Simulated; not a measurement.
# TiO (P-6m2): further runs

One crystal, TiO, is run at these levels: PBEsol; tasks: relaxation of cell and atoms.

All numbers are computed with an electronic-structure code; they aren't measurements. Logs are shortened: lines on timing, memory, paths and dates and some standing lists are left out, and cuts for length are marked.

### 1 Starting point

Symmetry: P-6m2, No. 187, hexagonal system. The conventional cell has a = 3.031 Å, b = 3.031 Å, c = 3.238 Å, α = 90.00°, β = 90.00°, γ = 120.00°. Ti (site symmetry -6m2) is surrounded by 6 O at 2.38 Å. O (site symmetry -6m2) is surrounded by 6 Ti at 2.38 Å.

### 2 Relaxation of cell and atoms, PBEsol, target pressure 5 GPa, at which the enthalpy is minimised

input.yaml reads:

```yaml
crystal:
  lattice:
    - [3.031, 0.0, 0.0]
    - [-1.5155, 2.6249229989, 0.0]
    - [0.0, 0.0, 3.2377]
  atoms:
    - { symbol: Ti, position: [0.6666666667, 0.3333333333, 0.0] }
    - { symbol: O, position: [0.0, 0.0, 0.5] }
hamiltonian:
  xc: pbesol
  pseudopotentials: { kind: paw }
kpoints:
  mp_grid: { grid: [10, 10, 8] }
scf:
  occupations: { method: fermi_dirac, width: 0.05 }
output:
  forces: true
  stress: true
  eigenvalues: true
  write_density: true
  write_potential: true
  elf: true
  volumetric_format: npy
relax:
  f_tol: 0.01
  max_steps: 40
  cell: { stress_tol: 0.05, p_target: 5.0 }
```

Potentials or basis: built-in PAW.

Command:

```console
dft run input.yaml --threads 2 --pin off --max-ram 5632MiB --backend cpu --events-out ev --progress --plain --runs-dir out
```

The program printed:

```text
Warning: RAYON_NUM_THREADS=2 ignored (pool sized by the plan → 2); use --threads N
Engine: dft, x86_64-unknown-linux-gnu
Pseudopotentials: kind: paw
Pseudopotential: Ti, paw, valence charge 12, recommended cutoff 420 eV (normal), Ti.paw
Pseudopotential: O, paw, valence charge 6, recommended cutoff 420 eV (normal), O.paw
Functional definition: PBEsol
  exchange = pbesol_x
  correlation = pbesol_c
Crystal: 2 atoms, lattice volume = 25.760 Å³
Basis set: ecut = 420 eV, 503 PW (Γ), exchange–correlation on 48×48×48 points (8 copies of the dense FFT grid, shifted against one another)
Bands: 13, of which v1, the nominal top of the filled ones, is band 9 counted from 1 (8 counted from 0)
Symmetry: 12 space group operations
Space group: P-6m2 (ITA 187), of the structure as read, at distance tolerance 3.0e-5 Å
k-points: 70 of 800 (time reversal used)
Non-local potential: Ti, projectors of the file, l = 0: 3, l = 1: 2, l = 2: 3, l = 3: 1
Non-local potential: O, projectors of the file, l = 0: 2, l = 1: 2, l = 2: 1
PAW form: soft (Blöchl's): semilocal exchange-correlation on the pseudo side does not see the compensation charge
PAW frozen core: Ti, regenerated for the run's functional, and the local potential with it (the file was generated under x = pbe(κ = 0.804, μ = 0.2195149727645171), c = pbe(β = 0.06672455060314922))
PAW frozen core: O, regenerated for the run's functional, and the local potential with it (the file was generated under x = pbe(κ = 0.804, μ = 0.2195149727645171), c = pbe(β = 0.06672455060314922))
PAW one-centre angular grid: Ti, 590 points (default); XC on 64 Gauss nodes
PAW one-centre angular grid: O, 110 points (default); XC on 64 Gauss nodes
Initial density: superposition of atomic densities (neutral atoms: chi_scale 0, normalization atom), corrected by the library's trained network
Initial wavefunctions: pseudopotential atomic-orbital guess
Functional: x = pbesol(κ = 0.804, μ = 0.12345679012345678), c = pbesol(β = 0.046)
SCF iter   1: F=—  HF=-3036.189850 eV  |F-HF|=—  |Δ(HF+E_count)|=         —  Δρ=1.77e-2  dr2=5.95e-2  ethr=1.77e-3  ⟨swp⟩=4.3  Hψ=4182  notcnv=0
preconditioner: auto → none  [insulator: Δε(μ)=0.244 eV  Ē_g=8.485 eV  σ=0.050 eV  W_gap=0.82  n_scr=8 (ndim 8)  ℏωp=23.1 eV  f_vac=0.000  D(μ)=0.08/eV (n_scr^D=0)  ε∞_Penn≈8.4]
SCF iter   2: F=—  HF=-3036.174138 eV  |F-HF|=—  |Δ(HF+E_count)|=   1.57e-2  Δρ=3.73e-3  dr2=1.63e-3  ethr=3.31e-4  ⟨swp⟩=2.4  Hψ=2023  notcnv=0
SCF iter   3: F=—  HF=-3036.173913 eV  |F-HF|=—  |Δ(HF+E_count)|=   2.25e-4  Δρ=1.66e-3  dr2=3.28e-4  ethr=9.07e-6  ⟨swp⟩=2.9  Hψ=1776  notcnv=0
SCF iter   4: F=—  HF=-3036.173969 eV  |F-HF|=—  |Δ(HF+E_count)|=   5.63e-5  Δρ=5.74e-4  dr2=4.18e-5  ethr=1.82e-6  ⟨swp⟩=1.0  Hψ=910  notcnv=0
SCF iter   5: F=—  HF=-3036.173967 eV  |F-HF|=—  |Δ(HF+E_count)|=   1.78e-6  Δρ=9.10e-5  dr2=9.96e-7  ethr=2.32e-7  ⟨swp⟩=1.9  Hψ=1109  notcnv=0
SCF iter   6: F=-3036.173968 eV  HF=-3036.173968 eV  |F-HF|=4.16e-10  |Δ(HF+E_count)|=   2.80e-7  Δρ=8.15e-6  dr2=7.72e-9  ethr=5.56e-10  ⟨swp⟩=8.3  Hψ=5710  notcnv=0
SCF 1 converged in 6 iterations: F = -3036.173968 eV  dr2 = 7.72e-9
relax step   1: F+E_penalty+E_count = -3036.17396774 eV  Δ(F+E_penalty+E_count) = +0.000e0 eV  max|allowed force component| = 7.691e-17 eV/Å  Δτ_max = 0.0000 Å  P = -40.395 GPa  Ω = 25.760 Å³  (6 SCF iters, dr2 threshold 1.00e-7 eV, accepted)
[... 18 lines left out ...]
relax step   9: F+E_penalty+E_count = -3037.41586066 eV  Δ(F+E_penalty+E_count) = +1.161e-3 eV  max|allowed force component| = 7.864e-17 eV/Å  Δτ_max = 0.0000 Å  P = +5.013 GPa  Ω = 18.471 Å³  energy of the carried Pulay correction = +2.007e-4 eV  (6 SCF iters, dr2 threshold 2.00e-7 eV, accepted)
[... 15 lines left out ...]
relax step  10: F+E_penalty+E_count = -3037.41564791 eV  Δ(F+E_penalty+E_count) = +2.128e-4 eV  max|allowed force component| = 6.939e-17 eV/Å  Δτ_max = 0.0000 Å  P = +4.998 GPa  Ω = 18.471 Å³  stress off target by 2.67e-3 GPa  SCF on the basis re-selected at this cell (its energy is not comparable with the rows above)  (8 SCF iters)
basis re-selected at this cell: Δ(F+E_penalty+E_count) = +2.128e-4 eV, ΔP = -0.015 GPa vs the last step (what re-selecting the basis moved, of the pressure what is left beyond the Pulay correction that the steps carried, after the strain that the cell walked since its last selection, with what the two solves' SCF thresholds leave and, on support functions, any second-order correction that the steps lacked; it is no measure of the basis error at this ecutwfc). This SCF's stress stands 2.67e-3 GPa from its target on what of the cell is left free (relax.cell.stress_tol is 5.00e-2 GPa) and its largest allowed force component is 6.94e-17 eV/Å (relax.f_tol is 1.00e-2 eV/Å): within both
SCF converged after 8 iterations
Free energy (F): -3037.415648 eV
Harris-Foulkes:  -3037.415648 eV  (|F-HF|=9.09e-13)
Internal energy: -3037.415011 eV  (E = F + TS)
E sigma→0 (E₀):  -3037.415329 eV
Entropy (-TS):   -0.000637 eV (-0.318 meV/atom)
Fermi energy:    17.894233 eV
--- Per-component energies (eV) ---
  E_band       = -84.449117
  E_kinetic    = 453.416945
  E_local      = -868.589883  (includes V_loc(G=0)·N_el)
  E_nonlocal   = 57.714678
  E_hartree    = 349.196046
  E_xc         = -171.951099
  E_vxc        = -218.307819  (∫ρ·V_xc dr)
  E_paw        = -1175.535233  (= ΣΔE_a)
  E_vpaw       = -207.077521  (= ΣTr[D̂ρ^β])
  E_aug_tail   = 0.002392  (compensation charges beyond the density's cutoff)
  E_ewald      = -1681.843529
  E_core_change = 0.174672  (= ΣΔE_core)
  E_smearing   = -0.000637  (= −TS)
  E_closure    = 0.000000  (closes the sum)
  Σ components = -3037.415648   (vs F -3037.415648, Δ=0.00e0)
--- Forces (eV/Å), atoms counted from 1 ---
  atom   1  Ti     0.00000000    -0.00000000     0.00000000
  atom   2  O      0.00000000    -0.00000000     0.00000000
  max |Σ_I F_I| component: 1.57e-16 eV/Å
--- Stress (GPa, compression-positive) ---
        4.997332       0.000000       0.000000
        0.000000       4.997332       0.000000
        0.000000       0.000000       4.998080
  P = ⅓ Tr σ = 4.9976 GPa (49.976 kbar)
--- Band table (eV; the first three rows and the last of 70) ---
  k-point 0: bands = ["-39.6136", "-15.8754", "-15.4791", "-15.4791", "-4.3388", "11.9694", "11.9694", "12.2597", "14.7179", "19.6308", "19.6308", "19.7301", "20.0893"]
  k-point 1: bands = ["-39.6005", "-16.0096", "-15.4699", "-15.4699", "-4.1334", "11.3448", "12.0307", "12.0307", "15.5317", "19.0051", "19.0051", "20.2238", "20.4275"]
  k-point 2: bands = ["-39.5688", "-16.3205", "-15.4477", "-15.4477", "-3.6293", "9.8508", "12.1721", "12.1721", "16.9289", "18.2990", "18.2990", "20.4186", "20.4186"]
  k-point 69: bands = ["-39.3532", "-16.3273", "-16.1010", "-15.9167", "-3.0556", "8.7989", "9.7588", "11.3768", "17.4592", "19.9057", "20.7663", "21.4507", "21.8636"]
--- Relaxed structure (8 steps of the walk, 8 accepted, 2 SCFs on fresh bases) ---
  F+E_penalty+E_count = -3037.41564791 eV   max|allowed force component| = 6.939e-17 eV/Å   (the final SCF, on the basis selected at the relaxed cell)
  cell:  # Å, volume = 18.4707 Å³
    - [2.770559061324848, 0.0, 0.0]
    - [-1.385279530662424, 2.399374529792487, 0.0]
    - [0.0, 0.0, 2.7785450061344292]
  atoms:
    - { symbol: Ti, position: [0.6666666666666666, 0.3333333333333333, 0.0] }
    - { symbol: O, position: [-2.7755575615628914e-17, -5.380533548922128e-34, 0.5] }
```

It took 13 s on 2 threads of Intel Xeon Platinum 8259CL at 2.50GHz (Skylake/Cascade Lake), shared host; peak memory 0.41 GiB.

Results:

```
Free energy                                            : -3037.4156 eV
Relaxed volume                                         : 9.24 Å³/atom
Relaxed cell                                           : a = 2.771 Å, b = 2.771 Å, c = 2.779 Å, α = 90.00°, β = 90.00°, γ = 120.00°
Space group after relaxing (to 0.05 Å)                 : P-6m2 (No. 187)
Energy change on relaxing (the enthalpy is what falls) : -620.8 meV/atom
Ionic steps                                            : 10
Pressure after relaxing                                : 5.0 GPa
Band gap on the k mesh                                 : none (metal or under the smearing width)
```

The path:
| step | energy change (eV) | largest force (eV/Å) | volume (Å³) |
| --- | --- | --- | --- |
| 1 | 0.0000 | 0.0000 | 25.76 |
| 2 | -0.7003 | 0.0000 | 22.92 |
| 3 | -1.1436 | 0.0000 | 20.43 |
| 4 | -1.2413 | 0.0000 | 18.30 |
| 5 | -1.2510 | 0.0000 | 18.56 |
| 6 | -1.2503 | 0.0000 | 18.52 |
| 7 | -1.2501 | 0.0000 | 18.52 |
| 8 | -1.2431 | 0.0000 | 18.52 |
| 9 | -1.2419 | 0.0000 | 18.47 |
| 10 | -1.2417 | 0.0000 | 18.47 |

Final structure:
```
Ti O
1.0
     2.77056    0.00000    0.00000
    -1.38528    2.39937    0.00000
     0.00000    0.00000    2.77855
Ti O
1 1
Cartesian
  1.3853 0.7998 0.0000
  0.0000 0.0000 1.3893
```

Caveat: the volume moved by over 15 %; the plane-wave basis is chosen anew once the cell has moved, so the energies of steps on either side of that aren't comparable; the pressure holds a Pulay correction of +0.7 GPa for the finite cutoff; semilocal functionals often make such compounds metallic where correlation or magnetic order opens a gap, which also shifts bond lengths; the PAW data sets come from PBE, with cores solved anew for the run's functional, which leaves a small shift of forces and pressure.

### 3 Relaxation of cell and atoms, PBEsol, target pressure 10 GPa, at which the enthalpy is minimised

input.yaml: that of step 2 with these lines changed.

```diff
@@ -19,6 +19,2 @@
   eigenvalues: true
-  write_density: true
-  write_potential: true
-  elf: true
-  volumetric_format: npy
 relax:
@@ -26,2 +22,2 @@
   max_steps: 40
-  cell: { stress_tol: 0.05, p_target: 5.0 }
+  cell: { stress_tol: 0.05, p_target: 10.0 }
```

Potentials or basis: built-in PAW.

Command:

```console
dft run input.yaml --threads 2 --pin off --max-ram 5632MiB --backend cpu --events-out ev --progress --plain --runs-dir out
```

Run time: 11 s. Hardware: 2 threads of Intel Xeon Platinum 8259CL at 2.50GHz (Skylake/Cascade Lake), shared host; peak memory 0.41 GiB.

It converged, with:

| Item | Value |
| --- | --- |
| Free energy | -3037.4008 eV |
| Relaxed volume | 9.08 Å³/atom |
| Relaxed cell | a = 2.753 Å, b = 2.753 Å, c = 2.765 Å, α = 90.00°, β = 90.00°, γ = 120.00° |
| Space group after relaxing (to 0.05 Å) | P-6m2 (No. 187) |
| Energy change on relaxing (the enthalpy is what falls) | -613.4 meV/atom |
| Ionic steps | 9 |
| Pressure after relaxing | 10.0 GPa |
| Band gap on the k mesh | none (metal or under the smearing width) |

The path:
```tsv
step	energy change (eV)	largest force (eV/Å)	volume (Å³)
1	0.0000	0.0000	25.76
2	-0.7132	0.0000	22.84
3	-1.1546	0.0000	20.30
4	-1.2315	0.0000	18.12
5	-1.2376	0.0000	18.21
6	-1.2367	0.0000	18.20
7	-1.2295	0.0000	18.20
8	-1.2270	0.0000	18.15
9	-1.2268	0.0000	18.15
```

Final structure:
```
Ti O
1.0
     2.75339    0.00000    0.00000
    -1.37669    2.38450    0.00000
     0.00000    0.00000    2.76503
Ti O
1 1
Direct
  0.66667 0.33333 0.00000
  0.00000 0.00000 0.50000
```

Levels at points of the mesh, in eV from the Fermi level:
```
             k point  band 6  band 7  band 8  band 9  band 10  band 11  band 12  band 13
  (0.00, 0.00, 0.00)   -5.99   -5.99   -5.69   -3.24     1.78     1.78     1.98     2.25
 (0.00, 0.00, -0.50)   -9.79   -5.61   -5.61   -0.05    -0.05     0.86     2.00     2.00
 (0.00, -0.50, 0.00)   -9.50   -6.92   -5.67   -2.75     1.71     2.17     2.96     3.20
(0.00, -0.50, -0.50)   -8.45   -8.34   -7.06   -0.80     1.96     3.17     3.29     3.85
```

Caveat: the volume moved by over 15 %; the plane-wave basis is chosen anew once the cell has moved, so the energies of steps on either side of that aren't comparable; the pressure holds a Pulay correction of +0.7 GPa for the finite cutoff; semilocal functionals often make such compounds metallic where correlation or magnetic order opens a gap, which also shifts bond lengths; the PAW data sets come from PBE, with cores solved anew for the run's functional, which leaves a small shift of forces and pressure.

### 4 Relaxation of cell and atoms, PBEsol, target pressure 20 GPa, at which the enthalpy is minimised

input.yaml: that of step 3 with these lines changed.

```diff
@@ -19,2 +19,6 @@
   eigenvalues: true
+  write_density: true
+  write_potential: true
+  elf: true
+  volumetric_format: npy
 relax:
@@ -22,2 +26,2 @@
   max_steps: 40
-  cell: { stress_tol: 0.05, p_target: 10.0 }
+  cell: { stress_tol: 0.05, p_target: 20.0 }
```

Command:

```console
dft run input.yaml --threads 2 --pin off --max-ram 5632MiB --backend cpu --events-out ev --progress --plain --runs-dir out
```

Run time: 11 s. Hardware: 2 threads of Intel Xeon Platinum 8259CL at 2.50GHz (Skylake/Cascade Lake), shared host; peak memory 0.41 GiB.

Results (log left out):

```
Free energy                                            : -3037.3489 eV
Relaxed volume                                         : 8.80 Å³/atom
Relaxed cell                                           : a = 2.722 Å, b = 2.722 Å, c = 2.741 Å, α = 90.00°, β = 90.00°, γ = 120.00°
Space group after relaxing (to 0.05 Å)                 : P-6m2 (No. 187)
Energy change on relaxing (the enthalpy is what falls) : -587.5 meV/atom
Ionic steps                                            : 9
Pressure after relaxing                                : 20.0 GPa
Band gap on the k mesh                                 : none (metal or under the smearing width)
```

Step by step:
| step | energy change (eV) | largest force (eV/Å) | volume (Å³) |
| --- | --- | --- | --- |
| 1 | 0.0000 | 0.0000 | 25.76 |
| 2 | -0.7320 | 0.0000 | 22.73 |
| 3 | -1.1632 | 0.0000 | 20.16 |
| 4 | -1.2148 | 0.0000 | 17.90 |
| 5 | -1.1877 | 0.0000 | 17.64 |
| 6 | -1.1869 | 0.0000 | 17.63 |
| 7 | -1.1796 | 0.0000 | 17.63 |
| 8 | -1.1751 | 0.0000 | 17.59 |
| 9 | -1.1749 | 0.0000 | 17.59 |

Final structure:
```
Ti O
1.0
     2.72244    0.00000    0.00000
    -1.36122    2.35771    0.00000
     0.00000    0.00000    2.74096
Ti O
1 1
Direct
  0.66667 0.33333 0.00000
  0.00000 0.00000 0.50000
```

Levels at points of the mesh, in eV from the Fermi level:
```
             k point  band 5  band 6  band 7  band 8  band 9  band 10  band 11  band 12  band 13
  (0.00, 0.00, 0.00)  -22.57   -6.12   -6.12   -5.79   -3.35     1.86     1.86     2.25     2.35
 (0.00, 0.00, -0.50)  -20.92   -9.97   -5.72   -5.72   -0.05    -0.05     0.89     2.09     2.09
 (0.00, -0.50, 0.00)  -20.95   -9.71   -7.11   -5.76   -2.86     1.78     2.30     3.09     3.35
(0.00, -0.50, -0.50)  -21.24   -8.62   -8.52   -7.23   -0.79     2.11     3.33     3.44     4.04
```

Caveat: the volume moved by over 15 %; the plane-wave basis is chosen anew once the cell has moved, so the energies of steps on either side of that aren't comparable; the pressure holds a Pulay correction of +0.7 GPa for the finite cutoff; semilocal functionals often make such compounds metallic where correlation or magnetic order opens a gap, which also shifts bond lengths; the PAW data sets come from PBE, with cores solved anew for the run's functional, which leaves a small shift of forces and pressure.

### 5 Relaxation of cell and atoms, PBEsol, target pressure 30 GPa, at which the enthalpy is minimised

input.yaml: that of step 4 with these lines changed.

```diff
@@ -19,6 +19,2 @@
   eigenvalues: true
-  write_density: true
-  write_potential: true
-  elf: true
-  volumetric_format: npy
 relax:
@@ -26,2 +22,2 @@
   max_steps: 40
-  cell: { stress_tol: 0.05, p_target: 20.0 }
+  cell: { stress_tol: 0.05, p_target: 30.0 }
```

Command:

```console
dft run input.yaml --threads 2 --pin off --max-ram 5632MiB --backend cpu --events-out ev --progress --plain --runs-dir out
```

Run time: 13 s. Hardware: 2 threads of Intel Xeon Platinum 8259CL at 2.50GHz (Skylake/Cascade Lake), shared host; peak memory 0.41 GiB.

Results (log left out):

* Free energy: -3037.2742 eV
* Relaxed volume: 8.56 Å³/atom
* Relaxed cell: a = 2.695 Å, b = 2.695 Å, c = 2.720 Å, α = 90.00°, β = 90.00°, γ = 120.00°
* Space group after relaxing (to 0.05 Å): P-6m2 (No. 187)
* Energy change on relaxing (the enthalpy is what falls): -550.1 meV/atom
* Ionic steps: 11
* Pressure after relaxing: 30.0 GPa
* Band gap on the k mesh: none (metal or under the smearing width)

The path:
```csv
step,energy change (eV),largest force (eV/Å),volume (Å³)
1,0.0000,0.0000,25.76
2,-0.7448,0.0000,22.65
3,-1.1722,0.0000,20.02
4,-1.1913,0.0000,17.68
5,-1.1164,0.0000,17.16
6,-1.1134,0.0000,17.14
7,-1.1138,0.0000,17.15
8,-1.1064,0.0000,17.15
9,-1.0999,0.0000,17.11
10,-1.1004,0.0000,17.11
11,-1.1002,0.0000,17.11
```

Final structure:
```yaml
crystal:
  lattice:
    - [2.69519, 0.00000, 0.00000]
    - [-1.34760, 2.33411, 0.00000]
    - [0.00000, 0.00000, 2.72023]
  atoms:
    - { symbol: Ti, position: [0.66667, 0.33333, 0.00000] }
    - { symbol: O, position: [0.00000, 0.00000, 0.50000] }
```

Levels at points of the mesh, in eV from the Fermi level:
| k point | band 7 | band 8 | band 9 | band 10 | band 11 | band 12 |
| --- | --- | --- | --- | --- | --- | --- |
| (0.00, 0.00, 0.00) | -6.22 | -5.87 | -3.45 | 1.94 | 1.94 | 2.45 |
| (0.00, 0.00, -0.50) | -5.82 | -5.82 | -0.06 | -0.06 | 0.92 | 2.18 |
| (0.00, -0.50, 0.00) | -7.28 | -5.83 | -2.96 | 1.84 | 2.43 | 3.21 |
| (0.00, -0.50, -0.50) | -8.68 | -7.38 | -0.79 | 2.24 | 3.47 | 3.58 |

Caveat: the volume moved by over 15 %; the plane-wave basis is chosen anew once the cell has moved, so the energies of steps on either side of that aren't comparable; the pressure holds a Pulay correction of +0.7 GPa for the finite cutoff; semilocal functionals often make such compounds metallic where correlation or magnetic order opens a gap, which also shifts bond lengths; the PAW data sets come from PBE, with cores solved anew for the run's functional, which leaves a small shift of forces and pressure.

### 6 Overview

```csv
cell,target pressure (GPa),gap on the mesh (eV),pressure (GPa)
relaxed to 5 GPa,5,none,5.0
relaxed to 10 GPa,10,none,10.0
relaxed to 20 GPa,20,none,20.0
relaxed to 30 GPa,30,none,30.0
```

Alike in all rows: task relaxation of cell and atoms; level PBEsol; potentials or basis built-in PAW; no spin polarisation; k mesh 10 × 10 × 8; cutoff (eV) 420; smearing fermi-dirac 0.05 eV.

Caveats: the volume moved by over 15 %; the plane-wave basis is chosen anew once the cell has moved, so the energies of steps on either side of that aren't comparable; semilocal functionals often make such compounds metallic where correlation or magnetic order opens a gap, which also shifts bond lengths; the PAW data sets come from PBE, with cores solved anew for the run's functional, which leaves a small shift of forces and pressure.

Absolute energies hang on the potentials; compare differences alone.
